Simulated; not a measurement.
# Nb3B4 (Immm): band structure with LDA

Aim: the band structure of Nb3B4 with LDA.

Everything below comes from runs of the program. Logs are shortened: lines on timing, memory, paths and dates and some standing lists are left out, and cuts for length are marked.

## (1) The crystal as given

Symmetry: Immm, No. 71, orthorhombic system. The conventional cell has a = 3.137 Å, b = 3.305 Å, c = 14.820 Å, α = 90.00°, β = 90.00°, γ = 90.00°. Nb (site symmetry mmm) is surrounded by 12 B at 2.42 to 2.47 Å. Nb (site symmetry mm2) is surrounded by 6 B at 2.42 to 2.47 Å. B (site symmetry mm2) is surrounded by 2 B at 1.86 Å. B (site symmetry mm2) is surrounded by 3 B at 1.66 to 1.86 Å.

## (2) Band structure, LDA

input.yaml

```yaml
crystal:
  lattice:
    - [-1.5685, 1.6525, 7.41]
    - [1.5685, -1.6525, 7.41]
    - [1.5685, 1.6525, -7.41]
  atoms:
    - { symbol: Nb, position: [0.0, 0.5, 0.5] }
    - { symbol: Nb, position: [0.82, 0.82, 0.0] }
    - { symbol: Nb, position: [0.18, 0.18, 0.0] }
    - { symbol: B, position: [0.624, 0.624, 0.0] }
    - { symbol: B, position: [0.376, 0.376, 0.0] }
    - { symbol: B, position: [0.556, 0.056, 0.5] }
    - { symbol: B, position: [0.444, 0.944, 0.5] }
hamiltonian:
  xc: lda
  pseudopotentials: { kind: paw }
kpoints:
  mp_grid: { grid: [12, 12, 12] }
  band_path:
    path:
      - [[0.0, 0.0, 0.0], [-0.2612014086, 0.2612014086, 0.2612014086], [-0.4987681053, 0.4987681053, 0.0236347119], [-0.5, 0.5, 0.0], [-0.75, 0.25, 0.25], [-0.5, 0.0, 0.5], [-0.7387985914, -0.2612014086, 0.7387985914], [-0.5, -0.5, 0.5], [0.0, 0.0, 0.0], [-0.2624333033, 0.2624333033, -0.2624333033], [-0.5, 0.0, 0.0], [-0.75, 0.25, 0.25]]
      - [[-0.5012318947, 0.5012318947, -0.0236347119], [-0.2624333033, 0.2624333033, -0.2624333033]]
      - [[-0.7375666967, -0.2624333033, 0.2624333033], [-0.5, -0.5, 0.5]]
    npoints: 10
scf:
  occupations: { method: fermi_dirac, width: 0.05 }
  n_extra_bands: 17
output:
  forces: true
  stress: true
  eigenvalues: true
  fatbands: true
```

Potentials or basis: built-in PAW.

Started as:

```bash
dft run input.yaml --threads 4 --pin off --max-ram 11264MiB --backend cpu --events-out ev --progress --plain --runs-dir out
```

Output:

```text
Warning: RAYON_NUM_THREADS=4 ignored (pool sized by the plan → 4); use --threads N
basis.fft_grid_basis auto: the FFT boxes are laid along the combinations [[1, 0, 1], [0, 1, 1], [0, 0, 1]] of the cell's own vectors, 3.305, 3.137 and 7.752 Å long. The dense box has 24×24×54 points. Along the cell's own vectors, as sized, it would have 54×54×54, 5.06 times as many. Of the 8 symmetry operations that the crystal satisfies within crystal.symmetry.tolerance (time reversal apart; of a slab, those that keep its plane) the dense box along the cell's own vectors carries 8, and the one as laid loses 6 of those. basis.fft_grid_basis: typed keeps the cell's own vectors: state it where this run's energies or levels are differenced outside the engine with another run's, or held beside a run that keeps those vectors.
scf.n_extra_bands = 17 over 26 filled bands (N_el = 51.0): the run solves 43 bands
Engine: dft, x86_64-unknown-linux-gnu
Pseudopotentials: kind: paw
Pseudopotential: Nb, paw, valence charge 13, recommended cutoff 420 eV (normal), Nb.paw
Pseudopotential: B, paw, valence charge 3, recommended cutoff 420 eV (normal), B.paw
Functional definition: SPW92
  exchange = slater_x
  correlation = pw_c
Crystal: 7 atoms, lattice volume = 76.825 Å³
Basis set: ecut = 420 eV, 1497 PW (Γ), FFT grids on a1+a3, a2+a3, a3
Bands: 43, of which v1, the nominal top of the filled ones, is band 26 counted from 1 (25 counted from 0)
Symmetry: 8 space group operations
Space group: Immm (ITA 71), of the structure as read, at distance tolerance 4.3e-5 Å
k-points: 280 of 1728
Non-local potential: Nb, projectors of the file, l = 0: 3, l = 1: 2, l = 2: 2, l = 3: 1
Non-local potential: B, projectors of the file, l = 0: 2, l = 1: 2, l = 2: 1
PAW form: soft (Blöchl's): semilocal exchange-correlation on the pseudo side does not see the compensation charge
PAW frozen core: Nb, regenerated for the run's functional, and the local potential with it (the file was generated under x = pbe(κ = 0.804, μ = 0.2195149727645171), c = pbe(β = 0.06672455060314922))
PAW frozen core: B, regenerated for the run's functional, and the local potential with it (the file was generated under x = pbe(κ = 0.804, μ = 0.2195149727645171), c = pbe(β = 0.06672455060314922))
PAW one-centre angular grid: Nb, 590 points (default); XC on 64 Gauss nodes
PAW one-centre angular grid: B, 110 points (default); XC on 64 Gauss nodes
Initial density: superposition of atomic densities (neutral atoms: chi_scale 0, normalization atom), corrected by the library's trained network
Initial wavefunctions: pseudopotential atomic-orbital guess
Functional: x = slater, c = lda
SCF iter   1: F=—  HF=-13931.888749 eV  |F-HF|=—  |Δ(HF+E_count)|=         —  Δρ=6.88e-3  dr2=6.51e-2  ethr=1.77e-3  ⟨swp⟩=5.7  Hψ=51121  notcnv=0  defer=525
preconditioner: auto → Kerker (q_TF=auto, 2.548 Å⁻¹)  [metal: Δε(μ)=0.006 eV  Ē_g=9.706 eV  σ=0.050 eV  W_gap=0.03  n_scr=22 (ndim 8)  ℏωp=22.0 eV  f_vac=0.000  D(μ)=2.51/eV (n_scr^D=20)]
SCF iter   2: F=—  HF=-13931.883515 eV  |F-HF|=—  |Δ(HF+E_count)|=   5.23e-3  Δρ=3.94e-3  dr2=2.79e-2  ethr=1.28e-4  ⟨swp⟩=1.0  Hψ=14280  notcnv=0  defer=1483
SCF iter   3: F=—  HF=-13931.880136 eV  |F-HF|=—  |Δ(HF+E_count)|=   3.38e-3  Δρ=5.32e-4  dr2=8.96e-4  ethr=5.48e-5  ⟨swp⟩=1.3  Hψ=9856  notcnv=0  defer=1483
SCF iter   4: F=—  HF=-13931.879974 eV  |F-HF|=—  |Δ(HF+E_count)|=   1.62e-4  Δρ=1.33e-4  dr2=1.04e-5  ethr=1.76e-6  ⟨swp⟩=1.9  Hψ=10736  notcnv=0  defer=1483
SCF iter   5: F=—  HF=-13931.879973 eV  |F-HF|=—  |Δ(HF+E_count)|=   1.41e-6  Δρ=2.93e-5  dr2=8.17e-7  ethr=2.04e-8  ⟨swp⟩=2.0  Hψ=12892  notcnv=0  defer=1483
SCF iter   6: F=-13931.879973 eV  HF=-13931.879973 eV  |F-HF|=2.19e-8  |Δ(HF+E_count)|=   1.74e-7  Δρ=5.85e-6  dr2=3.40e-8  ethr=1.96e-10  ⟨swp⟩=8.9  Hψ=51706  notcnv=0
SCF 1 converged in 6 iterations: F = -13931.879973 eV  dr2 = 3.40e-8
NSCF: frozen V_eff on 133 k-points
SCF converged after 6 iterations
Free energy (F): -13931.879973 eV
Harris-Foulkes:  -13931.879973 eV  (|F-HF|=2.19e-8)
Internal energy: -13931.858781 eV  (E = F + TS)
E sigma→0 (E₀):  -13931.869377 eV
Entropy (-TS):   -0.021191 eV (-3.027 meV/atom)
Fermi energy:    16.865364 eV
--- Per-component energies (eV) ---
  E_band       = -163.991909
  E_kinetic    = 1379.405077
  E_local      = -2224.535738  (includes V_loc(G=0)·N_el)
  E_nonlocal   = 414.989281
  E_hartree    = 701.201158
  E_xc         = -653.579664
  E_vxc        = -793.292558  (∫ρ·V_xc dr)
  E_paw        = -9184.048678  (= ΣΔE_a)
  E_vpaw       = -342.964813  (= ΣTr[D̂ρ^β])
  E_aug_tail   = 0.000009  (compensation charges beyond the density's cutoff)
  E_ewald      = -4366.750646
  E_core_change = 1.460420  (= ΣΔE_core)
  E_smearing   = -0.021191  (= −TS)
  E_closure    = -0.000000  (closes the sum)
  Σ components = -13931.879973   (vs F -13931.879973, Δ=0.00e0)
--- Forces (eV/Å), atoms counted from 1 ---
  atom   1  Nb     0.00000000     0.00000000     0.00000000
  atom   2  Nb     0.00000000    -0.00000000    -0.34284101
  atom   3  Nb     0.00000000     0.00000000     0.34284101
  atom   4  B      0.00000000     0.00000000     0.33328697
  atom   5  B      0.00000000    -0.00000000    -0.33328697
  atom   6  B      0.00000000     0.00000000     2.60189156
  atom   7  B      0.00000000    -0.00000000    -2.60189156
  max |Σ_I F_I| component: 4.44e-16 eV/Å
--- Stress (GPa, compression-positive) ---
      -13.929776       0.000000      -0.000000
        0.000000     -15.433042      -0.000000
       -0.000000      -0.000000     -22.050306
  P = ⅓ Tr σ = -17.1377 GPa (-171.377 kbar)
--- Band table (eV; the first three rows and the last of 280) ---
  k-point 0: bands = ["-38.5235", "-38.1048", "-38.0201", "-14.7789", "-14.7302", "-14.5197", "-14.4732", "-14.1954", "-14.0319", "-14.0062", "-13.9976", "-13.8573", "3.8275", "6.6549", "8.1905", "11.8771", "12.5866", "12.8674", "13.4403", "13.4797", "13.6847", "13.7647", "13.8452", "14.7154", "17.4276", "17.5578", "17.9530", "18.1440", "18.4466", "19.1831", "19.3055", "19.4720", "19.6447", "19.7914", "20.0436", "21.1872", "22.0331", "22.7207", "23.3254", "23.3736", "24.1933", "24.3181", "24.7459"]
  k-point 1: bands = ["-38.5191", "-38.0983", "-38.0191", "-14.7732", "-14.7498", "-14.5727", "-14.4394", "-14.2158", "-14.0633", "-14.0169", "-13.9919", "-13.8885", "4.0326", "6.7158", "8.4101", "11.9029", "12.0556", "12.8692", "12.9028", "13.2548", "13.6715", "14.1289", "14.2317", "14.9466", "16.9963", "17.2115", "17.8055", "17.8171", "18.0477", "18.6362", "19.1950", "19.7624", "19.7896", "20.6136", "20.6733", "21.6577", "21.8834", "22.9941", "23.1049", "23.8126", "23.9764", "24.6612", "25.4849"]
  k-point 2: bands = ["-38.5072", "-38.0804", "-38.0166", "-14.8017", "-14.7564", "-14.6673", "-14.3989", "-14.2636", "-14.1204", "-14.0716", "-13.9885", "-13.9664", "4.5880", "6.8902", "8.9416", "11.2299", "11.8889", "12.0066", "12.5372", "13.3180", "13.7397", "14.3221", "14.6113", "14.7618", "15.9020", "17.3623", "17.6204", "17.7542", "17.8617", "18.2321", "19.4764", "19.5847", "20.1452", "21.4756", "21.5249", "21.7616", "22.3177", "23.2141", "23.2676", "24.1208", "24.7500", "25.7540", "25.7941"]
  k-point 279: bands = ["-38.5230", "-38.1075", "-38.0178", "-14.8491", "-14.7312", "-14.5216", "-14.2905", "-14.1914", "-14.1196", "-14.0231", "-14.0006", "-13.8642", "3.9330", "6.2241", "8.6553", "11.8918", "12.9213", "12.9818", "13.0470", "13.4608", "13.4823", "13.5499", "13.6296", "15.2976", "17.2601", "17.6225", "17.7470", "18.0713", "18.2907", "19.1535", "19.1732", "19.4070", "19.4888", "19.8022", "20.7466", "22.0198", "22.0485", "22.4957", "22.5502", "23.0942", "23.5940", "24.9626", "25.9021"]
```

Wall time 49 s (4 threads of Intel Xeon at 2.50GHz (Skylake/Cascade Lake), shared host); peak memory 0.89 GiB.

Results:

```
Free energy            : -13931.8800 eV
Pressure               : -17.1 GPa
Largest force          : 2.602 eV/Å
Band gap on the k mesh : none (metal or under the smearing width)
```

Forces in eV/Å, atoms in the order of the input:
```
Nb   0.000  0.000  0.000
Nb   0.000  0.000 -0.343
Nb   0.000  0.000  0.343
B    0.000  0.000  0.333
B    0.000  0.000 -0.333
B    0.000  0.000  2.602
B    0.000  0.000 -2.602
```

Levels at the corners of the path, in eV from the Fermi level:
```
point  band 23  band 24  band 25  band 26  band 27  band 28
    Γ    -3.02    -2.15     0.56     0.69     1.09     1.28
    X    -2.42    -2.32    -0.82    -0.36    -0.12     0.79
    L    -3.30    -1.10    -0.93     2.21     2.54     2.76
    T    -3.31    -1.09    -0.90     2.36     2.48     2.77
    W    -3.31    -1.12    -0.88     2.36     2.54     2.70
    R    -2.49    -2.28    -0.97    -0.23     0.24     0.24
   X1    -2.42    -2.32    -0.82    -0.36    -0.12     0.79
    Z    -3.24    -1.57     0.39     0.76     0.88     1.21
    Γ    -3.02    -2.15     0.56     0.69     1.09     1.28
    Y    -1.90    -0.98    -0.93    -0.84    -0.23     1.34
    S    -1.91    -1.30    -1.06    -0.45    -0.10     1.04
    W    -3.31    -1.12    -0.88     2.36     2.54     2.70
   L1    -3.30    -1.10    -0.93     2.21     2.54     2.76
    Y    -1.90    -0.98    -0.93    -0.84    -0.23     1.34
   Y1    -1.90    -0.98    -0.93    -0.84    -0.23     1.34
    Z    -3.24    -1.57     0.39     0.76     0.88     1.21
```

Caveat: the PAW data sets come from PBE, with cores solved anew for the run's functional, which leaves a small shift of forces and pressure; forces of over 1 eV/Å show positions far from the minimum, so gaps and moduli don't describe the material at rest.
